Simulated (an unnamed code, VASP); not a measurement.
Given: the input of a run of the unnamed code on ZrS.

File input.yaml:

```yaml
crystal:
  lattice:
    - [0.0, 2.625, 2.625]
    - [2.625, 0.0, 2.625]
    - [2.625, 2.625, 0.0]
  atoms:
    - { symbol: Zr, position: [0.0, 0.0, 0.0] }
    - { symbol: S, position: [0.5, 0.5, 0.5] }
hamiltonian:
  xc: blyp
  pseudopotentials: { kind: paw }
  dispersion: d4
kpoints:
  mp_grid: { grid: [9, 9, 9] }
scf:
  occupations: { method: fermi_dirac, width: 0.05 }
output:
  forces: true
  stress: true
  eigenvalues: true
relax:
  f_tol: 0.01
  max_steps: 40
  cell: { stress_tol: 0.05 }
```

Potentials or basis: unnamed-code PAW.

Command:

```console
$ dft run input.yaml --threads 2 --pin off --max-ram 5632MiB --backend cpu --events-out ev --progress --plain --runs-dir out
```

Question: Translate it to VASP 6.6.1. Potentials there: VASP PAW PBE potentials, release 64 (Zr_sv, S).

Answer: As run (the cutoff follows the program's own potentials):

INCAR

```
PREC = Accurate ; ENCUT = 600
EDIFF = 1E-6 ; ISMEAR = -1
SIGMA = 0.05 ; LREAL = False
LASPH = True ; NELM = 60
ALGO = Fast ; ISIF = 3
LWAVE = False ; LCHARG = False
GGA = B5 ; ALDAX = 1.0
AGGAX = 1.0 ; AGGAC = 1.0
ALDAC = 0.0 ; IVDW = 13
VDW_S6 = 1.0 ; VDW_S8 = 2.34076671
VDW_A1 = 0.44488865 ; VDW_A2 = 4.0933009
IBRION = 2 ; NSW = 60
EDIFFG = -0.01
```

File KPOINTS:

```
regular mesh
0
Gamma
  9 9 9
```

Contents of POSCAR:

```
ZrS
1.0
    0.0000000000      2.6250000000      2.6250000000
    2.6250000000      0.0000000000      2.6250000000
    2.6250000000      2.6250000000      0.0000000000
Zr S
1 1
Direct
    0.0000000000      0.0000000000      0.0000000000
    0.5000000000      0.5000000000      0.5000000000
```

Potentials or basis: VASP PAW PBE potentials, release 64 (Zr_sv, S).

The run is started by

```console
$ cat potpaw_PBE.64/Zr_sv/POTCAR potpaw_PBE.64/S/POTCAR > POTCAR
$ mpirun -np 1 vasp_std > vasp.out
```

Both were run:

|  | VASP | unnamed code | unnamed code less VASP |
| --- | --- | --- | --- |
| gap on the k mesh at the Fermi level, each at its own relaxed structure (eV) | none | none | - |
| relaxed volume (Å³/atom) | 18.04 | 18.00 | -0.037 |
| relaxed cell length with the largest relative difference (Å) | 3.709 | 3.706 | -0.0025 |

A gap of «none» marks a metal or a gap that the smearing closes.

Caveats: the bands computed are all filled at some k points, so no gap is given (VASP); the PAW data sets were made with another functional, which shifts forces and pressure a little (VASP); the plane-wave basis is chosen anew once the cell has moved, so the energies of steps on either side of that aren't comparable (unnamed code); pairwise dispersion overbinds metals, which lowers pressure and volume (unnamed code); the PAW data sets come from PBE, with cores solved anew for the run's functional, which leaves a small shift of forces and pressure (unnamed code).

Run times:

|  | unnamed code | VASP |
| --- | --- | --- |
| wall time | 4 s | not given |
| run on | 2 threads | 1 core |
| processor | Arm Neoverse V1 | Intel Xeon Platinum 8488C (Sapphire Rapids) |
| launch command | `dft run input.yaml --threads 2 --pin off --max-ram 5632MiB --backend cpu --events-out ev --progress --plain --runs-dir out` | `mpirun -np 1 vasp_std > vasp.out` |

Each time is that of a single run on a shared host, so it is rough. The unnamed code's time covers its whole relaxation, of 4 steps. The unnamed code was a development build.
